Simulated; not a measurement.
# ZrSe2 (P-3m1): a series of runs

Aim: see how the results for ZrSe2 move with the level of theory and the settings. Levels: LDA+U, PBE+U. Tasks: relaxation of cell and atoms.

Program: an electronic-structure code. These are calculated values, not measurements. Logs are shortened: lines on timing, memory, paths and dates and some standing lists are left out, and cuts for length are marked.

## (1) The crystal as given

It takes space group P-3m1 (No. 164, trigonal). The conventional cell has a = 3.798 Å, b = 3.798 Å, c = 6.192 Å, α = 90.00°, β = 90.00°, γ = 120.00°. Around Zr (site symmetry -3m) lie 6 Se at 2.68 Å. Se (site symmetry 3m) has 3 Zr at 2.68 Å as nearest neighbours.

## (2) Relaxation of cell and atoms, LDA+U

The input, input.yaml:

```yaml
crystal:
  lattice:
    - [3.798, 0.0, 0.0]
    - [-1.899, 3.2891644836, 0.0]
    - [0.0, 0.0, 6.192]
  atoms:
    - { symbol: Zr, position: [0.0, 0.0, 0.0] }
    - { symbol: Se, position: [0.6666666667, 0.3333333333, 0.75] }
    - { symbol: Se, position: [0.3333333333, 0.6666666667, 0.25] }
hamiltonian:
  xc: lda
  pseudopotentials: { kind: paw }
  hubbard: { sites: [{ species: Zr, l: d, u_eff: 3.0 }] }
kpoints:
  mp_grid: { grid: [8, 8, 5] }
scf:
  occupations: { method: fermi_dirac, width: 0.05 }
output:
  forces: true
  stress: true
relax:
  f_tol: 0.01
  max_steps: 40
  cell: { stress_tol: 0.05 }
```

Potentials or basis: built-in PAW.

The run is started by

```
$ dft run input.yaml --threads 2 --pin off --max-ram 5120MiB --backend cpu --events-out ev --progress --plain --runs-dir out
```

Log:

```text
Warning: RAYON_NUM_THREADS=2 ignored (pool sized by the plan → 2); use --threads N
Zr: projections on atomic orbitals take those of the free atom [Ar 3d10] 4s2 4p6 4d2 5s2, of charge +0.00 (hamiltonian.pseudopotentials.projection_atoms); the dataset's partial waves leave at most 4.4e-6 of an orbital's norm unspanned inside its sphere
Se: projections on atomic orbitals take those of the free atom [Ar] 3d10 4s2 4p4, of charge +0.00 (hamiltonian.pseudopotentials.projection_atoms); the dataset's partial waves leave at most 2.3e-6 of an orbital's norm unspanned inside its sphere
Engine: dft, x86_64-unknown-linux-gnu
Pseudopotentials: kind: paw
Pseudopotential: Zr, paw, valence charge 12, recommended cutoff 420 eV (normal), Zr.paw
Pseudopotential: Se, paw, valence charge 16, recommended cutoff 420 eV (normal), Se.paw
Functional definition: SPW92
  exchange = slater_x
  correlation = pw_c
Crystal: 3 atoms, lattice volume = 77.352 Å³
Basis set: ecut = 420 eV, 1521 PW (Γ)
Bands: 27, of which v1, the nominal top of the filled ones, is band 22 counted from 1 (21 counted from 0)
Symmetry: 12 space group operations
Space group: P-3m1 (ITA 164), of the structure as read, at distance tolerance 4.3e-5 Å
k-points: 40 of 320
Non-local potential: Zr, projectors of the file, l = 0: 3, l = 1: 2, l = 2: 2, l = 3: 2
Non-local potential: Se, projectors of the file, l = 0: 2, l = 1: 2, l = 2: 3, l = 3: 1
PAW form: soft (Blöchl's): semilocal exchange-correlation on the pseudo side does not see the compensation charge
PAW frozen core: Zr, regenerated for the run's functional, and the local potential with it (the file was generated under x = pbe(κ = 0.804, μ = 0.2195149727645171), c = pbe(β = 0.06672455060314922))
PAW frozen core: Se, regenerated for the run's functional, and the local potential with it (the file was generated under x = pbe(κ = 0.804, μ = 0.2195149727645171), c = pbe(β = 0.06672455060314922))
PAW one-centre angular grid: Zr, 590 points (default); XC on 64 Gauss nodes
PAW one-centre angular grid: Se, 590 points (default); XC on 64 Gauss nodes
Initial density: superposition of atomic densities (chi_scale 0.1, normalization cell, long waves of neutral atoms under a Hubbard term (reshape's long-wave potential 0.07 eV rms, cloud 2.95 Å wide))
Initial wavefunctions: pseudopotential atomic-orbital guess
Functional: x = slater, c = lda
SCF iter   1: F=—  HF=-14846.612960 eV  |F-HF|=—  |Δ(HF+E_count)|=         —  Δρ=5.61e-2  dr2=9.06e0  ethr=3.10e-3  ⟨swp⟩=6.0  Hψ=4296  notcnv=0
preconditioner: auto → LDOS  [metal: Δε(μ)=0.094 eV  Ē_g=7.309 eV  σ=0.050 eV  W_gap=0.37  n_scr=22 (ndim 8)  ℏωp=16.9 eV  f_vac=0.029  D(μ)=0.96/eV (n_scr^D=2)  β→1.0]
SCF iter   2: F=—  HF=-14845.604170 eV  |F-HF|=—  |Δ(HF+E_count)|=    1.01e0  Δρ=3.13e-2  dr2=2.62e0  ethr=3.10e-3  ⟨swp⟩=4.1  Hψ=2703  notcnv=0
preconditioner: auto → Resta (q_TF=auto, 2.483 Å⁻¹)  ε∞=4.9  [insulator: Δε(μ)=1.213 eV  Ē_g=8.542 eV  σ=0.050 eV  W_gap=1.00  n_scr=22 (ndim 8)  ℏωp=16.9 eV  f_vac=0.082  D(μ)=0.00/eV (n_scr^D=0)  ε∞_Penn≈4.9  β→0.5]
SCF iter   3: F=—  HF=-14845.149982 eV  |F-HF|=—  |Δ(HF+E_count)|=   4.54e-1  Δρ=1.06e-2  dr2=8.29e-2  ethr=3.10e-3  ⟨swp⟩=3.0  Hψ=1705  notcnv=0  defer=7
SCF iter   4: F=—  HF=-14845.150905 eV  |F-HF|=—  |Δ(HF+E_count)|=   9.23e-4  Δρ=3.23e-3  dr2=1.44e-2  ethr=1.88e-4  ⟨swp⟩=2.9  Hψ=2126  notcnv=0  defer=6
SCF iter   5: F=—  HF=-14845.147410 eV  |F-HF|=—  |Δ(HF+E_count)|=   3.49e-3  Δρ=1.54e-3  dr2=3.74e-3  ethr=3.27e-5  ⟨swp⟩=2.0  Hψ=2105  notcnv=0  defer=6
SCF iter   6: F=—  HF=-14845.146759 eV  |F-HF|=—  |Δ(HF+E_count)|=   6.51e-4  Δρ=3.59e-4  dr2=2.84e-4  ethr=8.50e-6  ⟨swp⟩=2.0  Hψ=1372  notcnv=0  defer=6
SCF iter   7: F=—  HF=-14845.146710 eV  |F-HF|=—  |Δ(HF+E_count)|=   4.98e-5  Δρ=7.94e-5  dr2=7.03e-6  ethr=6.44e-7  ⟨swp⟩=2.0  Hψ=1340  notcnv=0  defer=6
SCF iter   8: F=—  HF=-14845.146709 eV  |F-HF|=—  |Δ(HF+E_count)|=   6.83e-7  Δρ=1.39e-5  dr2=2.19e-7  ethr=1.60e-8  ⟨swp⟩=2.0  Hψ=1309  notcnv=0  defer=6
SCF iter   9: F=-14845.146709 eV  HF=-14845.146709 eV  |F-HF|=2.16e-9  |Δ(HF+E_count)|=   3.51e-8  Δρ=2.33e-6  dr2=6.01e-9  ethr=2.27e-10  ⟨swp⟩=4.1  Hψ=3892  notcnv=0
SCF 1 converged in 9 iterations: F = -14845.146709 eV  dr2 = 6.01e-9
relax step   1: F+E_penalty+E_count = -14845.14670888 eV  Δ(F+E_penalty+E_count) = +0.000e0 eV  max|allowed force component| = 8.661e-2 eV/Å  Δτ_max = 0.0000 Å  P = -0.688 GPa  Ω = 77.352 Å³  (9 SCF iters, dr2 threshold 1.00e-7 eV, accepted)
Crystal: 3 atoms, lattice volume = 72.226 Å³
Basis set: ecut = 420 eV, 1389 PW (Γ)
Initial density: handed on by an earlier stage of this run
Initial wavefunctions: those handed on with the density
iter 1 solved again at ethr=5.14e-4 eV; its pass at ethr=3.10e-3 eV (dr2=2.26e-1 eV) is discarded
SCF iter   1: F=—  HF=-14845.188723 eV  |F-HF|=—  |Δ(HF+E_count)|=         —  Δρ=1.08e-2  dr2=2.27e-1  ethr=5.14e-4  ⟨swp⟩=1.0  Hψ=5402  notcnv=0
preconditioner: auto → Resta (q_TF=auto, 2.512 Å⁻¹)  ε∞=5.8  [insulator: Δε(μ)=0.208 eV  Ē_g=8.010 eV  σ=0.050 eV  W_gap=0.71  n_scr=22 (ndim 8)  ℏωp=17.5 eV  f_vac=0.020  D(μ)=0.08/eV (n_scr^D=0)  ε∞_Penn≈5.8]
SCF iter   2: F=—  HF=-14845.145009 eV  |F-HF|=—  |Δ(HF+E_count)|=   4.37e-2  Δρ=4.43e-3  dr2=1.95e-2  ethr=5.14e-4  ⟨swp⟩=2.0  Hψ=1527  notcnv=0
SCF iter   3: F=—  HF=-14845.139899 eV  |F-HF|=—  |Δ(HF+E_count)|=   5.11e-3  Δρ=1.63e-3  dr2=2.49e-3  ethr=4.44e-5  ⟨swp⟩=2.2  Hψ=1628  notcnv=0
SCF iter   4: F=—  HF=-14845.139623 eV  |F-HF|=—  |Δ(HF+E_count)|=   2.76e-4  Δρ=5.61e-4  dr2=3.11e-4  ethr=5.66e-6  ⟨swp⟩=2.0  Hψ=2095  notcnv=0
SCF iter   5: F=—  HF=-14845.139572 eV  |F-HF|=—  |Δ(HF+E_count)|=   5.07e-5  Δρ=1.98e-4  dr2=4.40e-5  ethr=7.08e-7  ⟨swp⟩=2.0  Hψ=1920  notcnv=0
SCF iter   6: F=—  HF=-14845.139565 eV  |F-HF|=—  |Δ(HF+E_count)|=   7.12e-6  Δρ=4.95e-5  dr2=2.20e-6  ethr=1.00e-7  ⟨swp⟩=3.0  Hψ=1929  notcnv=0
SCF iter   7: F=-14845.139567 eV  HF=-14845.139567 eV  |F-HF|=1.10e-8  |Δ(HF+E_count)|=   1.36e-6  Δρ=9.23e-6  dr2=8.43e-8  ethr=6.82e-10  ⟨swp⟩=4.6  Hψ=3910  notcnv=0
[... 30 lines left out ...]
Crystal: 3 atoms, lattice volume = 73.695 Å³
Basis set: ecut = 420 eV, 1461 PW (Γ)
iter 1 solved again at ethr=1.37e-6 eV; its pass at ethr=3.10e-3 eV (dr2=6.05e-4 eV) is discarded
SCF iter   1: F=—  HF=-14845.161477 eV  |F-HF|=—  |Δ(HF+E_count)|=         —  Δρ=6.40e-4  dr2=6.02e-4  ethr=1.37e-6  ⟨swp⟩=2.5  Hψ=5033  notcnv=0
preconditioner: auto → Resta (q_TF=auto, 2.504 Å⁻¹)  ε∞=5.6  [insulator: Δε(μ)=0.492 eV  Ē_g=8.106 eV  σ=0.050 eV  W_gap=0.98  n_scr=22 (ndim 8)  ℏωp=17.3 eV  f_vac=0.032  D(μ)=0.01/eV (n_scr^D=0)  ε∞_Penn≈5.6]
SCF iter   2: F=—  HF=-14845.161345 eV  |F-HF|=—  |Δ(HF+E_count)|=   1.31e-4  Δρ=2.70e-4  dr2=6.42e-5  ethr=1.37e-6  ⟨swp⟩=2.0  Hψ=1304  notcnv=0
SCF iter   3: F=—  HF=-14845.161328 eV  |F-HF|=—  |Δ(HF+E_count)|=   1.70e-5  Δρ=8.26e-5  dr2=6.30e-6  ethr=1.46e-7  ⟨swp⟩=2.9  Hψ=1888  notcnv=0
SCF iter   4: F=—  HF=-14845.161328 eV  |F-HF|=—  |Δ(HF+E_count)|=   5.29e-8  Δρ=2.96e-5  dr2=8.70e-7  ethr=1.43e-8  ⟨swp⟩=2.0  Hψ=1841  notcnv=0
SCF iter   5: F=—  HF=-14845.161328 eV  |F-HF|=—  |Δ(HF+E_count)|=   1.47e-7  Δρ=8.22e-6  dr2=9.80e-8  ethr=1.98e-9  ⟨swp⟩=2.0  Hψ=1920  notcnv=0
SCF iter   6: F=-14845.161328 eV  HF=-14845.161328 eV  |F-HF|=3.16e-9  |Δ(HF+E_count)|=   2.99e-8  Δρ=2.86e-6  dr2=7.76e-9  ethr=1.65e-10  ⟨swp⟩=4.0  Hψ=3841  notcnv=0
SCF 5 converged in 6 iterations: F = -14845.161328 eV  dr2 = 7.76e-9
relax step   5: F+E_penalty+E_count = -14845.16132794 eV  Δ(F+E_penalty+E_count) = -2.402e-4 eV  max|allowed force component| = 1.254e-2 eV/Å  Δτ_max = 0.0077 Å  P = +0.113 GPa  Ω = 73.695 Å³  energy of the carried Pulay correction = +6.764e-4 eV  (6 SCF iters, dr2 threshold 7.27e-8 eV, accepted)
Crystal: 3 atoms, lattice volume = 73.818 Å³
iter 1 solved again at ethr=2.21e-7 eV; its pass at ethr=3.10e-3 eV (dr2=9.70e-5 eV) is discarded
SCF iter   1: F=—  HF=-14845.161358 eV  |F-HF|=—  |Δ(HF+E_count)|=         —  Δρ=1.66e-4  dr2=9.78e-5  ethr=2.21e-7  ⟨swp⟩=2.0  Hψ=4599  notcnv=0
preconditioner: auto → Resta (q_TF=auto, 2.503 Å⁻¹)  ε∞=5.6  [insulator: Δε(μ)=0.492 eV  Ē_g=8.096 eV  σ=0.050 eV  W_gap=0.98  n_scr=22 (ndim 8)  ℏωp=17.3 eV  f_vac=0.032  D(μ)=0.01/eV (n_scr^D=0)  ε∞_Penn≈5.6]
SCF iter   2: F=—  HF=-14845.161342 eV  |F-HF|=—  |Δ(HF+E_count)|=   1.64e-5  Δρ=5.23e-5  dr2=7.63e-6  ethr=2.21e-7  ⟨swp⟩=2.0  Hψ=1288  notcnv=0
SCF iter   3: F=—  HF=-14845.161340 eV  |F-HF|=—  |Δ(HF+E_count)|=   2.32e-6  Δρ=2.47e-5  dr2=8.83e-7  ethr=1.73e-8  ⟨swp⟩=2.0  Hψ=1319  notcnv=0
SCF iter   4: F=—  HF=-14845.161340 eV  |F-HF|=—  |Δ(HF+E_count)|=   1.54e-7  Δρ=9.01e-6  dr2=1.02e-7  ethr=2.01e-9  ⟨swp⟩=2.0  Hψ=1912  notcnv=0
SCF iter   5: F=-14845.161340 eV  HF=-14845.161340 eV  |F-HF|=5.44e-10  |Δ(HF+E_count)|=   2.99e-8  Δρ=3.93e-6  dr2=1.37e-8  ethr=7.68e-11  ⟨swp⟩=4.0  Hψ=3841  notcnv=0
SCF 6 converged in 5 iterations: F = -14845.161340 eV  dr2 = 1.37e-8
relax step   6: F+E_penalty+E_count = -14845.16133953 eV  Δ(F+E_penalty+E_count) = -1.159e-5 eV  max|allowed force component| = 1.667e-3 eV/Å  Δτ_max = 0.0003 Å  P = -0.014 GPa  Ω = 73.818 Å³  energy of the carried Pulay correction = +6.532e-4 eV  (5 SCF iters, dr2 threshold 3.38e-8 eV, accepted)
Initial wavefunctions: pseudopotential atomic-orbital guess (no wavefunctions were taken with the density)
iter 1 solved again at ethr=6.21e-8 eV; its pass at ethr=3.10e-3 eV (dr2=2.73e-5 eV) is discarded
SCF iter   1: F=—  HF=-14845.160740 eV  |F-HF|=—  |Δ(HF+E_count)|=         —  Δρ=4.55e-5  dr2=1.98e-7  ethr=6.21e-8  ⟨swp⟩=3.1  Hψ=7220  notcnv=0
preconditioner: auto → Resta (q_TF=auto, 2.503 Å⁻¹)  ε∞=5.6  [insulator: Δε(μ)=0.489 eV  Ē_g=8.093 eV  σ=0.050 eV  W_gap=0.98  n_scr=22 (ndim 8)  ℏωp=17.3 eV  f_vac=0.032  D(μ)=0.01/eV (n_scr^D=0)  ε∞_Penn≈5.6]
SCF iter   2: F=—  HF=-14845.160741 eV  |F-HF|=—  |Δ(HF+E_count)|=   2.58e-7  Δρ=2.54e-5  dr2=1.05e-7  ethr=4.50e-10  ⟨swp⟩=2.0  Hψ=1921  notcnv=0
SCF iter   3: F=—  HF=-14845.160741 eV  |F-HF|=—  |Δ(HF+E_count)|=   5.00e-8  Δρ=8.82e-6  dr2=1.75e-8  ethr=2.38e-10  ⟨swp⟩=2.0  Hψ=1353  notcnv=0
SCF iter   4: F=—  HF=-14845.160741 eV  |F-HF|=—  |Δ(HF+E_count)|=   2.29e-9  Δρ=1.64e-6  dr2=1.30e-9  ethr=3.99e-11  ⟨swp⟩=2.5  Hψ=1935  notcnv=0
SCF iter   5: F=—  HF=-14845.160741 eV  |F-HF|=—  |Δ(HF+E_count)|=  2.00e-10  Δρ=3.71e-7  dr2=1.30e-10  ethr=2.95e-12  ⟨swp⟩=2.6  Hψ=1662  notcnv=0
SCF iter   6: F=-14845.160741 eV  HF=-14845.160741 eV  |F-HF|=1.82e-12  |Δ(HF+E_count)|=  2.73e-11  Δρ=7.18e-8  dr2=7.04e-12  ethr=1.00e-12  ⟨swp⟩=5.5  Hψ=4741  notcnv=0
SCF 7 converged in 6 iterations: F = -14845.160741 eV  dr2 = 7.04e-12
relax step   7: F+E_penalty+E_count = -14845.16074072 eV  Δ(F+E_penalty+E_count) = +5.988e-4 eV  max|allowed force component| = 1.563e-3 eV/Å  Δτ_max = 0.0000 Å  P = -0.017 GPa  Ω = 73.818 Å³  stress off target by 1.84e-2 GPa  SCF on the basis re-selected at this cell (its energy is not comparable with the rows above)  (6 SCF iters)
basis re-selected at this cell: Δ(F+E_penalty+E_count) = +5.988e-4 eV, ΔP = -0.003 GPa vs the last step (what re-selecting the basis moved, of the pressure what is left beyond the Pulay correction that the steps carried, after the strain that the cell walked since its last selection, with what the two solves' SCF thresholds leave and, on support functions, any second-order correction that the steps lacked; it is no measure of the basis error at this ecutwfc). This SCF's stress stands 1.84e-2 GPa from its target on what of the cell is left free (relax.cell.stress_tol is 5.00e-2 GPa) and its largest allowed force component is 1.56e-3 eV/Å (relax.f_tol is 1.00e-2 eV/Å): within both
SCF converged after 6 iterations
Free energy (F): -14845.160741 eV
Harris-Foulkes:  -14845.160741 eV  (|F-HF|=1.82e-12)
Internal energy: -14845.160634 eV  (E = F + TS)
E sigma→0 (E₀):  -14845.160687 eV
Entropy (-TS):   -0.000107 eV (-0.036 meV/atom)
Fermi energy:    9.665783 eV
--- Per-component energies (eV) ---
  E_band       = -880.307317
  E_kinetic    = 572.681643
  E_local      = -5677.119707  (includes V_loc(G=0)·N_el)
  E_nonlocal   = -1097.644420
  E_hartree    = 2681.723465
  E_xc         = -369.309785
  E_vxc        = -389.655002  (∫ρ·V_xc dr)
  E_hubbard    = 2.738320  (on-site DFT+U / exact-exchange correction)
  E_vhub       = 1.565883  (the Hubbard potential's part of the band-sum identity)
  E_paw        = -6501.210184  (= ΣΔE_a)
  E_vpaw       = 346.418558  (= ΣTr[D̂ρ^β])
  E_aug_tail   = -0.001196  (compensation charges beyond the density's cutoff)
  E_ewald      = -4461.823895
  E_core_change = 4.805125  (= ΣΔE_core)
  E_smearing   = -0.000107  (= −TS)
  E_closure    = -0.000000  (closes the sum)
  Σ components = -14845.160741   (vs F -14845.160741, Δ=0.00e0)
--- Forces (eV/Å), atoms counted from 1 ---
  atom   1  Zr     0.00000000     0.00000000     0.00000000
  atom   2  Se     0.00000000    -0.00000000     0.00156279
  atom   3  Se     0.00000000     0.00000000    -0.00156279
  max |Σ_I F_I| component: 0.00e0 eV/Å
--- Stress (GPa, compression-positive) ---
       -0.018375       0.000000      -0.000000
        0.000000      -0.018375       0.000000
       -0.000000       0.000000      -0.015510
  P = ⅓ Tr σ = -0.0174 GPa (-0.174 kbar)
Occupation matrices written to <dir>
--- Relaxed structure (6 steps of the walk, 5 accepted, 1 SCFs on fresh bases) ---
  F+E_penalty+E_count = -14845.16074072 eV   max|allowed force component| = 1.563e-3 eV/Å   (the final SCF, on the basis selected at the relaxed cell)
  cell:  # Å, volume = 73.8178 Å³
    - [3.771726099530437, -2.288988878560159e-34, -2.2889888785601584e-34]
    - [-1.8858630497652185, 3.2664106183101524, -4.779528818366346e-18]
    - [8.163337114263164e-34, -8.997677857403137e-18, 5.991703542375415]
  atoms:
    - { symbol: Zr, position: [-5.346528734897552e-35, 7.319221773484849e-35, -1.8546030753437107e-68] }
    - { symbol: Se, position: [0.6666666666666667, 0.33333333333333337, 0.739028392865446] }
    - { symbol: Se, position: [0.33333333333333337, 0.6666666666666667, 0.26097160713455414] }
```

It took 17 s on 2 threads of Intel Xeon at 2.60GHz (Ice Lake), shared host; peak memory 0.52 GiB.

Results:

```yaml
Free_energy: -14845.1607 eV
Relaxed_volume: 24.61 Å³/atom
Relaxed_cell: a = 3.772 Å, b = 3.772 Å, c = 5.992 Å, α = 90.00°, β = 90.00°, γ = 120.00°
Space_group_after_relaxing_to_0.05_Å: P-3m1 (No. 164)
Energy_gained_by_relaxing: 4.7 meV/atom
Ionic_steps: 6
Pressure_after_relaxing: 0.0 GPa
```

Step by step:
```
step  energy change (eV)  largest force (eV/Å)  volume (Å³)
   1              0.0000                0.0866        77.35
   2             -0.0111                0.0338        75.28
   3             -0.0144                0.0341        73.46
   4             -0.0146                0.0125        73.70
   5             -0.0146                0.0017        73.82
   6             -0.0140                0.0016        73.82
```

Final structure:
```xyz
3
Lattice="3.7717 0.0000 0.0000 -1.8859 3.2664 0.0000 0.0000 0.0000 5.9917" Properties=species:S:1:pos:R:3 pbc="T T T"
Zr    0.0000    0.0000    0.0000
Se    1.8859    1.0888    4.4280
Se    0.0000    2.1776    1.5637
```

Eigenvalues of the final occupation matrices:
```csv
site,spin,trace,eigenvalues
site 1,1,1.30,0.17 0.18 0.18 0.38 0.38
```

Caveat: the plane-wave basis is chosen anew once the cell has moved, so the energies of steps on either side of that aren't comparable; the PAW data sets come from PBE, with cores solved anew for the run's functional, which leaves a small shift of forces and pressure. Zero-point motion and thermal expansion aren't in these numbers.

## (3) Relaxation of cell and atoms, PBE+U

Changes to input.yaml since step 2:

```diff
@@ -10,5 +10,5 @@
 hamiltonian:
-  xc: lda
+  xc: pbe
   pseudopotentials: { kind: paw }
-  hubbard: { sites: [{ species: Zr, l: d, u_eff: 3.0 }] }
+  hubbard: { sites: [{ species: Zr, l: d, u_eff: 6.2 }] }
 kpoints:
@@ -20,2 +20,6 @@
   stress: true
+  write_density: true
+  write_potential: true
+  elf: true
+  volumetric_format: npy
 relax:
```

Potentials or basis: built-in PAW.

The run is started by

```
$ dft run input.yaml --threads 2 --pin off --max-ram 5120MiB --backend cpu --events-out ev --progress --plain --runs-dir out
```

It took 25 s on 2 threads of Intel Xeon at 2.60GHz (Ice Lake), shared host; peak memory 0.57 GiB.

Results (log left out):

- Free energy: -15120.7446 eV
- Relaxed volume: 31.54 Å³/atom
- Relaxed cell: a = 3.974 Å, b = 3.974 Å, c = 6.919 Å, α = 90.00°, β = 90.00°, γ = 120.00°
- Space group after relaxing (to 0.05 Å): P-3m1 (No. 164)
- Energy gained by relaxing: 73.8 meV/atom
- Ionic steps: 9
- Pressure after relaxing: 0.0 GPa
- Largest force after relaxing: 0.006 eV/Å
- Band gap on the k mesh: 2.23 eV, indirect (least direct gap 2.62 eV)

Forces on the atoms (eV/Å):
```
Zr   0.000  0.000  0.000
Se   0.000  0.000  0.006
Se   0.000  0.000 -0.006
```

Step by step:
```csv
step,energy change (eV),largest force (eV/Å),volume (Å³)
1,0.0000,0.6926,77.35
2,-0.1118,0.8722,87.22
3,-0.1674,0.2826,92.60
4,-0.2099,0.0231,89.84
5,-0.2145,0.0102,90.19
6,-0.2169,0.0029,91.58
7,-0.2185,0.0062,93.73
8,-0.2186,0.0052,94.61
9,-0.2215,0.0065,94.61
```

Final structure:
```xyz
3
Lattice="3.9737 0.0000 0.0000 -1.9869 3.4413 0.0000 0.0000 0.0000 6.9188" Properties=species:S:1:pos:R:3 pbc="T T T"
Zr    0.0000    0.0000    0.0000
Se    1.9869    1.1471    5.3682
Se    0.0000    2.2942    1.5507
```

Levels at points of the mesh, in eV from the valence-band top:
```tsv
k point	band 18	band 19	band 20	band 21	band 22	band 23	band 24	band 25	band 26	band 27
(0.00, 0.00, 0.00)	-2.33	-2.33	-0.10	0.00	0.00	2.66	2.66	3.05	4.20	4.31
(0.00, -0.50, 0.00)	-2.69	-2.11	-1.80	-1.36	-1.12	2.27	3.53	3.79	4.52	4.74
```

Eigenvalues of the final occupation matrices:
| site | spin | trace | eigenvalues |
| --- | --- | --- | --- |
| site 1 | 1 | 1.09 | 0.09 0.10 0.10 0.40 0.40 |

Caveat: the volume moved by over 15 %; odd divisions of the mesh miss points on the zone boundary, where band edges often lie, so the gap on the mesh can be too wide; the plane-wave basis is chosen anew once the cell has moved, so the energies of steps on either side of that aren't comparable; this functional lacks dispersion, which binds the layers, so the pressure and a relaxed spacing across them are unreliable, and here the layers came unbound; the volume moved by +22 % from the deposited cell, more than functionals usually miss. A k mesh can miss the band edges.
